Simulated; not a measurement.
# MgS (F-43m) in the unnamed code: a series of runs, part 2 of 2

The unnamed code. The steps go on from the part before.

**4. Electron localisation function, CAM-B3LYP+D3(BJ)-ATM**

File input.yaml:

```yaml
crystal:
  lattice: { a: 5.66624009, b: 5.66624009, c: 5.66624009, alpha: 90.0, beta: 90.0, gamma: 90.0 }
  space_group: 216
  reduce_to_primitive: true
  atoms:
    - { symbol: S, wyckoff: "4d", position: [0.25, 0.25, 0.75] }
    - { symbol: Mg, wyckoff: "4a", position: [0.0, 0.0, 0.0] }
hamiltonian:
  xc: cam_b3lyp
  pseudopotentials: { kind: paw }
  dispersion: d3bjatm
kpoints:
  mp_grid: { grid: [5, 5, 5] }
scf:
  occupations: { method: gaussian, width: 0.05 }
output:
  forces: true
  stress: true
  eigenvalues: true
  write_density: true
  write_potential: true
  elf: true
  volumetric_format: npy
```

Potentials or basis: unnamed-code PAW.

On the command line:

```bash
> dft run input.yaml --threads 1 --pin off --max-ram 2560MiB --backend cpu --events-out ev --progress --plain --runs-dir out
```

Log:

```text
Warning: output.stress: scf.convergence.dr2_threshold = 1e-7 eV (the SCF's general default) is looser than the 2e-10 eV advised for a printed stress (1e-10 eV for each atom of the cell: 2). What an SCF threshold leaves in a stress goes as its square root, and in the free energy as the threshold itself, and one threshold admits the most on a small cell: of the crystals measured, under no hybrid functional and no lock of the moments, on runs that ended without the residual-converged pass, on stresses that held no estimate of that error, the worst erred by over 100 MPa in a component at 1e-7 eV an atom and by under 5 at 1e-10. Set scf.convergence.dr2_threshold to 2e-10 eV or tighter. The threshold is an SCF's pass mark: one that does not reach it within its budget of iterations ends unconverged, or closes short of it on a stop that the run arms, and scf.convergence.dr2_threshold's page says what that costs each kind of run
Warning: output.stress: scf.exx.energy_threshold = 1e-6 eV is looser than the 2e-8 eV advised for a stress under a hybrid functional (1e-8 eV for each atom of the cell: 2). Every SCF of the exchange loop can meet its threshold on dr2 while the loop round them stops early: no threshold on dr2 bounds what that leaves in the stress. Set scf.exx.energy_threshold to 2e-8 eV or tighter. The threshold is the loop's pass mark: a loop that does not reach it within its budget of cycles ends unconverged, and scf.exx.energy_threshold's page has the law
Warning: RAYON_NUM_THREADS=1 ignored (pool sized by the plan → 1); use --threads N
crystal.space_group: 216 is read as F-43m: the typed cell holds S4Mg4 (S 4d, Mg 4a). Least distances (Å): S–S 4.007, S–Mg 2.454, Mg–Mg 4.007
crystal.space_group generates its sites in this order, which a site index counts, at these fractional coordinates of the primitive cell where crystal.reduce_to_primitive is true, and else of the cell that is read (crystal.supercell repeats the list replica by replica, and crystal.defects acts on that): 0: S [0.750000, 0.750000, 0.750000]; 1: Mg [0.000000, 0.000000, 0.000000];
Engine: dft, aarch64-unknown-linux-gnu
Pseudopotentials: kind: paw
Pseudopotential: S, paw, valence charge 6, recommended cutoff 420 eV (normal), S.paw
Pseudopotential: Mg, paw, valence charge 10, recommended cutoff 420 eV (normal), Mg.paw
Functional definition: CAM-B3LYP
  parameter alpha = 0.19
  parameter beta = 0.46
  parameter omega = 0.33/bohr
  parameter ac = 0.81
  exchange = (1 - alpha - beta)*b88_x + beta*b88_x_sr(omega) + alpha*exact_x + beta*exact_x_lr(omega)
  correlation = (1 - ac)*vwn5_c + ac*lyp_c
Crystal: 2 atoms, lattice volume = 45.480 Å³
Basis set: ecut = 420 eV, 893 PW (Γ), exchange–correlation on 54×54×54 points (8 copies of the dense FFT grid, shifted against one another)
Bands: 12, of which v1, the nominal top of the filled ones, is band 8 counted from 1 (7 counted from 0)
Symmetry: 24 space group operations
Space group: F-43m (ITA 216), of the structure as read, at distance tolerance 3.6e-5 Å
k-points: 10 of 125 (time reversal used)
Non-local potential: S, projectors of the file, l = 0: 2, l = 1: 2, l = 2: 2
Non-local potential: Mg, projectors of the file, l = 0: 3, l = 1: 2, l = 2: 1
PAW form: soft (Blöchl's): semilocal exchange-correlation on the pseudo side does not see the compensation charge
PAW frozen core: S, regenerated for the run's functional, and the local potential with it (the file was generated under x = pbe(κ = 0.804, μ = 0.2195149727645171), c = pbe(β = 0.06672455060314922))
[... 31 lines left out ...]
SCF iter   4: F=-2837.711551 eV  HF=-2837.711551 eV  |F-HF|=5.23e-10  |Δ(HF+E_count)|=   4.59e-9  Δρ=2.06e-6  dr2=1.07e-9  ethr=6.93e-11  ⟨swp⟩=3.2  Hψ=266  notcnv=0
SCF 3 converged in 4 iterations: F = -2837.711551 eV  dr2 = 1.07e-9
  Residual-converged pass: ⟨swp⟩=2.8  Hψ=214  notcnv=0  max |occ|·‖R‖ = 1.7e-6 eV (tolerance 2.4e-6 eV)  dr2=1.06e-9  dr2_onsite=1.40e-10  max |Δocc| = 0.0e0
hybrid outer 2: dexx = +7.636e-7 eV, tail = 7.74e-8 eV, Δε = 3.82e-3 eV (about 2.73e-4 eV left of the loop's levels)
hybrid SCF converged: 2 outer / 9 inner (+2 warm-up), last move |dexx| = 7.64e-7 eV, tail = 7.74e-8 eV
Stability not checked: this state was not tested for a lower state beside it, because the functional holds exact exchange (a hybrid, or Hartree-Fock), whose exchange loop this test does not read (fock_operator; see scf.lower_state_search)
Free energy (F): -2837.711552 eV
Frozen-core exchange: fock
Harris-Foulkes:  -2837.711552 eV  (|F-HF|=5.23e-10)
Internal energy: -2837.711552 eV  (E = F + TS)
E sigma→0 (E₀):  -2837.711552 eV
Fermi energy:    4.667511 eV
--- Per-component energies (eV) ---
  E_band       = -439.481316
  E_kinetic    = 185.492669
  E_local      = -1882.663177  (includes V_loc(G=0)·N_el)
  E_nonlocal   = 119.178802
  E_hartree    = 684.091815
  E_xc         = -82.404279
  E_vxc        = -83.409714  (∫ρ·V_xc dr)
  E_exx        = -86.490860  (= α·E_x^exact, valence–valence)
  E_paw        = -859.613085  (= ΣΔE_a)
  E_vpaw       = 26.718724  (= ΣTr[D̂ρ^β])
  E_aug_tail   = -0.000000  (compensation charges beyond the density's cutoff)
  E_ewald      = -914.582148
  E_disp       = -0.662479  (pairwise vdW)
  E_core_change = -0.058810  (= ΣΔE_core)
  E_smearing   = -0.000000  (= −TS)
  E_closure    = -0.000000  (closes the sum)
  Σ components = -2837.711552   (vs F -2837.711552, Δ=4.55e-13)
--- Forces (eV/Å), atoms counted from 1 ---
  atom   1  S      0.00000000     0.00000000    -0.00000000
  atom   2  Mg     0.00000000     0.00000000     0.00000000
  max |Σ_I F_I| component: 1.73e-17 eV/Å
--- Stress (GPa, compression-positive) ---
       -2.802478      -0.000000      -0.000000
       -0.000000      -2.802478       0.000000
       -0.000000       0.000000      -2.802478
  P = ⅓ Tr σ = -2.8025 GPa (-28.025 kbar)
--- Band table (eV; the first three rows and the last of 10) ---
  k-point 0: bands = ["-77.5355", "-43.0006", "-43.0006", "-43.0006", "-12.0887", "0.9621", "0.9621", "0.9621", "8.3725", "13.2679", "13.2679", "13.2679"]
  k-point 1: bands = ["-77.5355", "-43.0020", "-43.0009", "-43.0009", "-11.8305", "-0.6228", "0.8152", "0.8152", "9.7152", "12.9906", "13.5671", "13.5671"]
  k-point 2: bands = ["-77.5354", "-43.0043", "-43.0015", "-43.0015", "-11.3439", "-2.5000", "0.5995", "0.5995", "10.1792", "13.0260", "13.0260", "13.8790"]
  k-point 9: bands = ["-77.5353", "-43.0039", "-43.0031", "-43.0024", "-11.0466", "-1.9691", "-0.9816", "-0.2039", "10.6236", "12.6396", "13.0293", "15.3292"]
```

rho_z.tsv:

```text
# z_ang	rho[e/angstrom^3]
# format = dft-planar-average/11
# lattice	0.000000000	2.833120045	2.833120045
# lattice	2.833120045	0.000000000	2.833120045
# lattice	2.833120045	2.833120045	0.000000000
# sites	2
# site	16	4.249680067	4.249680067	4.249680067
# site	12	0.000000000	0.000000000	0.000000000
0.000000	1.089037e0
0.148394	9.525059e-1
0.296788	6.808343e-1
0.445182	3.973541e-1
0.593576	1.981513e-1
0.741970	9.990266e-2
[... 19 lines left out ...]
3.709849	8.341588e-1
3.858243	1.032428e0
```

Wall time 22 s (1 thread of Arm Neoverse V1, shared host); peak memory 0.76 GiB.

Results:

| Property | Result |
| --- | --- |
| Free energy | -2837.7116 eV |
| Pressure | -2.8 GPa |
| Band gap on the k mesh | 7.41 eV, direct |

Levels at points of the mesh, in eV from the valence-band top:
| k point | band 4 | band 5 | band 6 | band 7 | band 8 | band 9 | band 10 | band 11 | band 12 |
| --- | --- | --- | --- | --- | --- | --- | --- | --- | --- |
| (0.00, 0.00, 0.00) | -43.96 | -13.05 | 0.00 | 0.00 | 0.00 | 7.41 | 12.31 | 12.31 | 12.31 |

Caveat: odd divisions of the mesh miss points on the zone boundary, where band edges often lie, so the gap on the mesh can be too wide; the PAW data sets come from PBE, with cores solved anew for the run's functional, which leaves a small shift of forces and pressure; the thresholds are loose for stress.

**5. Electron localisation function, LDA+D4, non-collinear spin, ferromagnetic start**

File input.yaml:

```yaml
crystal:
  lattice:
    - [0.0, 2.8331200468, 2.8331200468]
    - [2.8331200468, 0.0, 2.8331200468]
    - [2.8331200468, 2.8331200468, 0.0]
  atoms:
    - { symbol: S, position: [0.25, 0.25, 0.25], spin: 0.501, spin_axis: [0.354, 0.354, 0.0] }
    - { symbol: Mg, position: [0.0, 0.0, 0.0] }
hamiltonian:
  xc: lda
  pseudopotentials: { kind: paw, source: jth, xc_functional: pbe }
  dispersion: d4
magnetization:
  noncollinear: true
  spin_orbit: false
kpoints:
  mp_grid: { grid: [8, 8, 8] }
scf:
  occupations: { method: cold, width: 0.05 }
output:
  forces: true
  stress: true
  eigenvalues: true
  write_density: true
  write_potential: true
  elf: true
  volumetric_format: npy
```

Potentials or basis: JTH PAW.

On the command line:

```bash
> dft run input.yaml --threads 1 --pin off --max-ram 2560MiB --backend cpu --events-out ev --progress --plain --runs-dir out
```

Log:

```text
Warning: the checks of this S dataset prove no rule for summing its radial tables, as where they were carried onto another mesh than they were made on, and Gregory's rule is taken, under which a leading mesh point left out moves its sums only by what lay on the interval it spanned. That does not make them correct, and they differ from Quantum ESPRESSO's on this file; a re-export a fraction of a mesh step off can move them. hamiltonian.pseudopotentials.radial_quadrature: simpson_from_first_knot sums it by `pw.x`'s rule; on a PAW file no value gives `pw.x`'s numbers. What more to know: hamiltonian.pseudopotentials.radial_quadrature, in the input reference
Warning: the checks of this Mg dataset prove no rule for summing its radial tables, as where they were carried onto another mesh than they were made on, and Gregory's rule is taken, under which a leading mesh point left out moves its sums only by what lay on the interval it spanned. That does not make them correct, and they differ from Quantum ESPRESSO's on this file; a re-export a fraction of a mesh step off can move them. hamiltonian.pseudopotentials.radial_quadrature: simpson_from_first_knot sums it by `pw.x`'s rule; on a PAW file no value gives `pw.x`'s numbers. What more to know: hamiltonian.pseudopotentials.radial_quadrature, in the input reference
Warning: the engine holds no damping parameters fitted to this dispersion correction and functional, so the run takes those fitted to pbe (hamiltonian.dispersion, under Limitations)
Warning: RAYON_NUM_THREADS=1 ignored (pool sized by the plan → 1); use --threads N
[... 2 set-up lines as earlier in the session ...]
Pseudopotential: S, paw, valence charge 6, recommended cutoff 780 eV (normal), S.paw
Pseudopotential: Mg, paw, valence charge 10, recommended cutoff 900 eV (normal), Mg.paw
Functional definition: SPW92
  exchange = slater_x
  correlation = pw_c
this run first makes a single point of its starting geometry on two collinear spin channels, or without spin where it has no moments, for its own SCFs to start from. `scf.lower_state_search: off` leaves that single point out
Crystal: 2 atoms, lattice volume = 45.480 Å³
Basis set: ecut = 900 eV, 2741 PW (Γ)
Bands: 13, of which v1, the nominal top of the filled ones, is band 8 counted from 1 (7 counted from 0)
[... 2 set-up lines as earlier in the session ...]
Magnetic group: BNS 216.74 (UNI 1576), of the structure as read, at distance tolerance 3.6e-5 Å
k-points: 29 of 512 (time reversal used)
Non-local potential: S, projectors of the file, l = 0: 2, l = 1: 2
Non-local potential: Mg, projectors of the file, l = 0: 2, l = 1: 2
[... 1 set-up line as earlier in the session ...]
[... 42 lines left out ...]
Stability not checked: this state was not tested for a lower state beside it, because cold or Methfessel-Paxton smearing, or corrected tetrahedra, fill the levels in a way that the test cannot read (fill_not_monotonic; see scf.lower_state_search)
Magnetization: |M| = 0.0000 μB,  M = (-0.0000, -0.0000, -0.0000) μB
Absolute magnetization: 0.0000 μB (∫|m|, with the PAW one-centre terms)
  site 0: m = (-0.0000, -0.0000, +0.0000) μB, |m| = 0.0000 μB  (R = 1.01 Å)
  site 1: m = (+0.0000, +0.0000, +0.0000) μB, |m| = 0.0000 μB  (R = 1.01 Å)
Free energy (F): -2774.357487 eV
Harris-Foulkes:  -2774.357487 eV  (|F-HF|=5.91e-11)
Internal energy: -2774.357487 eV  (E = F + TS)
E sigma→0 (E₀):  -2774.357487 eV
Fermi energy:    4.921903 eV
Step filling:    the computed levels leave a gap of 3.1644 eV = 63.3 smearing widths at the electron count; against every level under it full and every level over it empty, smearing changes F+E_penalty+E_count by +0.00e0 meV and its σ→0 estimate by +0.00e0 meV
--- Per-component energies (eV) ---
  E_band       = -365.389951
  E_kinetic    = 217.526622
  E_local      = -1509.279105  (includes V_loc(G=0)·N_el)
  E_nonlocal   = -290.834884
  E_hartree    = 514.980843
  E_xc         = -132.612632
  E_vxc        = -146.211596  (∫ρ·V_xc dr)
  E_paw        = -659.410716  (= ΣΔE_a)
  E_vpaw       = 333.447797  (= ΣTr[D̂ρ^β])
  E_aug_tail   = -0.000323  (compensation charges beyond the density's cutoff)
  E_ewald      = -914.582148
  E_disp       = -0.448912  (pairwise vdW)
  E_core_change = 0.303767  (= ΣΔE_core)
  E_smearing   = -0.000000  (= −TS)
  E_closure    = 0.000000  (closes the sum)
  Σ components = -2774.357487   (vs F -2774.357487, Δ=0.00e0)
--- Forces (eV/Å), atoms counted from 1 ---
  atom   1  S     -0.00000000     0.00000000     0.00000000
  atom   2  Mg     0.00000000    -0.00000000     0.00000000
  max |Σ_I F_I| component: 8.33e-17 eV/Å
--- Stress (GPa, compression-positive) ---
       -3.950308      -0.000000      -0.000000
        0.000000      -3.950308       0.000000
        0.000000       0.000000      -3.950308
  P = ⅓ Tr σ = -3.9503 GPa (-39.503 kbar)
--- Band table (eV; the first three rows and the last of 29) ---
  k-point 0: bands = ["-69.7304", "-69.7304", "-37.1545", "-37.1545", "-37.1545", "-37.1545", "-37.1545", "-37.1545", "-7.9384", "-7.9384", "3.3043", "3.3043", "3.3043", "3.3043", "3.3043", "3.3043", "6.4688", "6.4688", "11.0406", "11.0406", "11.0406", "11.0406", "11.0406", "11.0406"]
  k-point 1: bands = ["-69.7303", "-69.7303", "-37.1549", "-37.1549", "-37.1546", "-37.1546", "-37.1546", "-37.1546", "-7.8491", "-7.8491", "2.5923", "2.5923", "3.2503", "3.2503", "3.2503", "3.2503", "7.1533", "7.1533", "10.8445", "10.8445", "11.2171", "11.2171", "11.2171", "11.2171"]
  k-point 2: bands = ["-69.7303", "-69.7303", "-37.1558", "-37.1558", "-37.1547", "-37.1547", "-37.1547", "-37.1547", "-7.6178", "-7.6178", "1.3987", "1.3987", "3.1284", "3.1284", "3.1284", "3.1284", "8.0125", "8.0125", "10.8698", "10.8698", "11.2578", "11.2578", "11.2578", "11.2578"]
  k-point 28: bands = ["-69.7302", "-69.7302", "-37.1566", "-37.1566", "-37.1560", "-37.1560", "-37.1555", "-37.1555", "-7.0068", "-7.0068", "0.9553", "0.9553", "1.4324", "1.4324", "1.9464", "1.9464", "8.6412", "8.6412", "11.0120", "11.0120", "11.2696", "11.2696", "11.5958", "11.5958"]
```

rho_z.tsv:

```text
# z_ang	rho[e/angstrom^3]	m_x[e/angstrom^3]	m_y[e/angstrom^3]	m_z[e/angstrom^3]	m_norm[e/angstrom^3]
# format = dft-planar-average/11
# lattice	0.000000000	2.833120047	2.833120047
# lattice	2.833120047	0.000000000	2.833120047
# lattice	2.833120047	2.833120047	0.000000000
# sites	2
# site	16	1.416560023	1.416560023	1.416560023
# site	12	0.000000000	0.000000000	0.000000000
0.000000	9.146123e-1	8.842030e-9	8.842030e-9	6.657401e-13	2.643962e-8
0.100166	9.221602e-1	6.309514e-9	6.309514e-9	9.570327e-13	2.410451e-8
0.200332	8.904886e-1	2.660449e-9	2.660449e-9	1.285796e-12	2.457157e-8
0.300498	8.249966e-1	-4.107699e-12	-4.107699e-12	1.625997e-12	3.062989e-8
0.400664	7.345856e-1	-5.749663e-10	-5.749663e-10	1.954186e-12	3.688660e-8
0.500830	6.312097e-1	-5.128638e-10	-5.128638e-10	2.259123e-12	4.106380e-8
[... 32 lines left out ...]
3.806305	7.796971e-1	7.844292e-9	7.844292e-9	2.005269e-13	2.475518e-8
3.906471	8.660601e-1	9.167019e-9	9.167019e-9	4.181808e-13	2.637684e-8
```

v_z.tsv:

```text
# z_ang	v_es[eV]	v_tot[eV]	b_x[eV]	b_y[eV]	b_z[eV]
# format = dft-planar-average/11
# xc	lda
# density_cutoff_ev	3600
# datasets	S=:gregory:soft:shift=-1139852	Mg=:gregory:soft:shift=-2323168
# lattice	0.000000000	2.833120047	2.833120047
# lattice	2.833120047	0.000000000	2.833120047
# lattice	2.833120047	2.833120047	0.000000000
# sites	2
# site	16	1.416560023	1.416560023	1.416560023
# site	12	0.000000000	0.000000000	0.000000000
0.000000	-2.623449e0	-1.246940e1	-9.181894e-8	-9.181894e-8	-6.925235e-12
0.100166	-2.974004e0	-1.310899e1	-7.719249e-8	-7.719249e-8	-8.830780e-12
0.200332	-3.218088e0	-1.360147e1	-5.842015e-8	-5.842015e-8	-1.034122e-11
0.300498	-3.561200e0	-1.414946e1	-4.306355e-8	-4.306355e-8	-1.138722e-11
0.400664	-4.105994e0	-1.485744e1	-3.442843e-8	-3.442843e-8	-1.183485e-11
0.500830	-4.848476e0	-1.571887e1	-2.975560e-8	-2.975560e-8	-1.146831e-11
[... 32 lines left out ...]
3.806305	-1.324723e0	-1.049021e1	-9.316820e-8	-9.316820e-8	-1.872900e-12
3.906471	-2.066124e0	-1.158758e1	-9.689028e-8	-9.689028e-8	-4.616075e-12
```

Run time: 35 s. Hardware: 1 thread of Arm Neoverse V1, shared host; peak memory 0.42 GiB.

What came out:

```
Free energy            : -2774.3575 eV
Pressure               : -4.0 GPa
Band gap on the k mesh : 3.16 eV, direct
Net moment             : 0.00 μB per cell
Absolute moment        : 0.00 μB per cell
```

Moments on the atoms (μB; x, y, z):
```
S   0.00 0.00 0.00
Mg  0.00 0.00 0.00
```

Caveat: the dispersion damping was fitted for another functional or another form of the correction; the starting moments weren't kept. A k mesh can miss the band edges.

**6. The reference run**

An earlier run on the cell as given: functional PBE; potentials or basis unnamed-code PAW; cutoff 420 eV (not typed: the program's choice for these potentials); k mesh 8 × 8 × 8; occupations fermi-dirac, width 0.05 eV; no spin polarisation.

* Pressure: 0.9 GPa
* Band gap on the k mesh: 3.45 eV, direct

**7. Summary**

| task | level | potentials or basis | spin | cell | k mesh | cutoff (eV) | smearing | gap on the mesh (eV) | pressure (GPa) |
| --- | --- | --- | --- | --- | --- | --- | --- | --- | --- |
| relaxation of cell and atoms | PBE+D3(BJ) | unnamed-code PAW earlier set | off | relaxed from: cell strained at random at fixed volume | 6 × 6 × 6 | 760 | fixed | 3.55 | 0.0 |
| single point | PBEsol+D3(BJ) | JTH PAW | off | as given | 8 × 8 × 8 | 900 | fermi-dirac 0.15 eV | 3.28 | -2.1 |
| electron localisation function | CAM-B3LYP+D3(BJ)-ATM | unnamed-code PAW | off | as given | 5 × 5 × 5 | 420 | gaussian 0.05 eV | 7.41 | -2.8 |
| electron localisation function | LDA+D4 | JTH PAW | non-collinear, ferromagnetic start | as given | 8 × 8 × 8 | 900 | cold 0.05 eV | 3.16 | -4.0 |
| single point | PBE | unnamed-code PAW | off | as given | 8 × 8 × 8 | 420 | fermi-dirac 0.05 eV | 3.45 | 0.9 |

Caveats: the plane-wave basis is chosen anew once the cell has moved, so the energies of steps on either side of that aren't comparable (some runs); odd divisions of the mesh miss points on the zone boundary, where band edges often lie, so the gap on the mesh can be too wide (some runs); the PAW data sets come from PBE, with cores solved anew for the run's functional, which leaves a small shift of forces and pressure (some runs); the thresholds are loose for stress (some runs); the dispersion damping was fitted for another functional or another form of the correction (some runs); the starting moments weren't kept (some runs).

Total energies depend on the potentials used, so only differences within one code and one set of settings carry meaning.
